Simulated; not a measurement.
The cell is COD entry 9009039, as deposited and not checked against the literature; nothing was relaxed. It differs from other determinations. The listed cell was then made from it by scaling, straining or moving an atom.

Mg$_{2}$Si: DFT, PBEsol, all-electron PAW with datasets made for the crystal, scalar-relativistic. What sets it apart from a plain run of this crystal: zz strain of +1 %.

Command: `dft run input.yaml --threads 1 --pin off --max-ram 6144MiB --backend cpu --events-out ev --progress --plain --runs-dir out` The run took 4 s on 1 thread of Arm Neoverse V2, on a shared host, peak memory 0.37 GiB.

```yaml
crystal:
  lattice:
    - [0.0, 3.195, 3.22695]
    - [3.195, 0.0, 3.22695]
    - [3.195, 3.195, 0.0]
  atoms:
    - { symbol: Mg, position: [0.25, 0.25, 0.25] }
    - { symbol: Mg, position: [0.75, 0.75, 0.75] }
    - { symbol: Si, position: [0.0, 0.0, 0.0] }
kpoints:
  mp_grid: { grid: [9, 9, 9] }
scf:
  occupations: { method: fermi_dirac, width: 0.05 }
hamiltonian:
  xc: pbesol
  pseudopotentials: { kind: all_electron, datasets: crystal }
output:
  forces: true
  stress: true
  eigenvalues: true
  efg: { contact_densities: true }
```

Output (standing set-up lines are left out):

```
Crystal: 3 atoms, lattice volume = 65.882 Å³
Symmetry: 16 space group operations
Space group: I4/mmm (ITA 139), of the structure as read, at distance tolerance 4.0e-5 Å
k-points: 75 of 729
iter 1 solved again at ethr=2.20e-2 eV; its pass at ethr=1.00e-1 eV (dr2=1.76e0 eV) is discarded
SCF iter   1: F=—  HF=-18758.133297 eV  |F-HF|=—  |Δ(HF+E_count)|=         —  Δρ=3.27e-2  dr2=1.72e0  ethr=2.20e-2  ⟨swp⟩=2.3  Hψ=4361  notcnv=0
preconditioner: auto → none  [insulator: Δε(μ)=0.919 eV  Ē_g=7.789 eV  σ=0.050 eV  W_gap=1.00  n_scr=8 (ndim 8)  ℏωp=12.9 eV  f_vac=0.000  D(μ)=0.00/eV (n_scr^D=0)  ε∞_Penn≈3.8]
iter 2 solved again at ethr=8.65e-4 eV; its pass at ethr=2.15e-2 eV (dr2=6.92e-2 eV) is discarded
SCF iter   2: F=—  HF=-18757.689132 eV  |F-HF|=—  |Δ(HF+E_count)|=   4.44e-1  Δρ=1.08e-2  dr2=7.14e-2  ethr=8.65e-4  ⟨swp⟩=2.9  Hψ=3532  notcnv=0  defer=16
SCF iter   3: F=—  HF=-18757.699847 eV  |F-HF|=—  |Δ(HF+E_count)|=   1.07e-2  Δρ=4.83e-3  dr2=1.45e-2  ethr=8.65e-4  ⟨swp⟩=2.1  Hψ=1255  notcnv=0  defer=2
SCF iter   4: F=—  HF=-18757.706766 eV  |F-HF|=—  |Δ(HF+E_count)|=   6.92e-3  Δρ=3.40e-4  dr2=1.11e-4  ethr=1.81e-4  ⟨swp⟩=2.1  Hψ=1024  notcnv=0  defer=4
SCF iter   5: F=—  HF=-18757.707730 eV  |F-HF|=—  |Δ(HF+E_count)|=   9.64e-4  Δρ=1.79e-4  dr2=1.93e-5  ethr=1.39e-6  ⟨swp⟩=3.1  Hψ=1806  notcnv=0  defer=3
SCF iter   6: F=—  HF=-18757.707732 eV  |F-HF|=—  |Δ(HF+E_count)|=   2.72e-6  Δρ=2.91e-5  dr2=2.50e-7  ethr=2.41e-7  ⟨swp⟩=2.1  Hψ=996  notcnv=0
SCF iter   7: F=-18757.707732 eV  HF=-18757.707732 eV  |F-HF|=1.94e-8  |Δ(HF+E_count)|=   2.37e-7  Δρ=2.00e-6  dr2=3.49e-9  ethr=3.13e-9  ⟨swp⟩=3.0  Hψ=1204  notcnv=0
SCF 1 converged in 7 iterations: F = -18757.707725 eV  dr2 = 3.49e-9
  Residual-converged pass: ⟨swp⟩=3.3  Hψ=1282  notcnv=0  max |occ|·‖R‖ = 6.5e-6 eV (tolerance 6.5e-6 eV)  dr2=3.13e-9  dr2_onsite=2.38e-8  max |Δocc| = 1.6e-10
  greatest PAW one-centre occupation: 0.558 electrons in one spin orbital (limit 2), on the Si atom at site 2 (counted from 0), in its partial waves of l = 0
SCF converged after 7 iterations
Free energy (F): -18757.707725 eV
Harris-Foulkes:  -18757.707725 eV  (|F-HF|=1.94e-8)
Internal energy: -18757.706916 eV  (E = F + TS)
E sigma→0 (E₀):  -18757.707321 eV
Entropy (-TS):   -0.000809 eV (-0.270 meV/atom)
Past the cutoff: the bands carry plane waves up to 1.75 times it, of which those up to 1.5 times it add -0.000209 eV an atom, each by itself; the spheres take 0.000065 eV an atom off the energy for waves past 1.75 times it
By the cutoff:   a pressure is off by up to 0.005 GPa (1.2 times the spheres' own share and the shells' term, over an atom's volume, and 0.004 GPa: a bound that held against runs at twice the plane waves)
Past the cutoffs: a stress includes 0.0040 GPa for waves and charges beyond them, in addition to the slope of what the spheres take
In the spheres:  the bands' charges fall short by 6.0e-7 e at most (sound up to 1e-3), those of shells solved beside the bands by 9.0e-8 e (sound up to 5e-4)
Fermi energy:    5.903673 eV
--- Per-component energies (eV) ---
  The terms above E_closure are by the made datasets' own strengths, without shells solved beside the bands.
--- Forces (eV/Å), atoms counted from 1 ---
  atom   1  Mg     0.00000000    -0.00000000    -0.00000000
  atom   2  Mg    -0.00000000    -0.00000000     0.00000000
  atom   3  Si    -0.00000000     0.00000000    -0.00000000
  max |Σ_I F_I| component: 8.67e-18 eV/Å
--- Stress (GPa, compression-positive) ---
       -1.819355       0.000000      -0.000000
        0.000000      -1.819355      -0.000000
       -0.000000      -0.000000      -2.704484
  P = ⅓ Tr σ = -2.1144 GPa (-21.144 kbar)
  It holds what live shells' own plane waves past their cutoff add
--- PAW observables at the nuclei: V_zz in 10²¹ V/m², potentials from the cell's mean, atoms counted from 1 ---
  atom   1  Mg V_zz =    -0.004005   η = 0.0000   by run symmetry: allowed
            electrostatic potential = -1097.728291 V   contact ρ = 7768.758374 e/Å³
  atom   2  Mg V_zz =    -0.004005   η = 0.0000   by run symmetry: allowed
            electrostatic potential = -1097.728291 V   contact ρ = 7768.758374 e/Å³
  atom   3  Si V_zz =    +0.113264   η = 0.0000   by run symmetry: allowed
            electrostatic potential = -1355.759309 V   contact ρ = 12771.118827 e/Å³
--- Band table (eV; the first three rows and the last of 75) ---
  k-point 0: bands = ["-3.2032", "5.7621", "5.8056", "5.8056", "7.4337", "8.2850", "8.2850"]
  k-point 1: bands = ["-3.0946", "4.8132", "5.6497", "5.6839", "7.7045", "8.5089", "8.5361"]
  k-point 2: bands = ["-2.7819", "3.3703", "5.4015", "5.4477", "7.4023", "8.7635", "8.7789"]
  k-point 74: bands = ["-1.2869", "1.4551", "3.3682", "3.9805", "6.1488", "6.8955", "12.8281"]
```
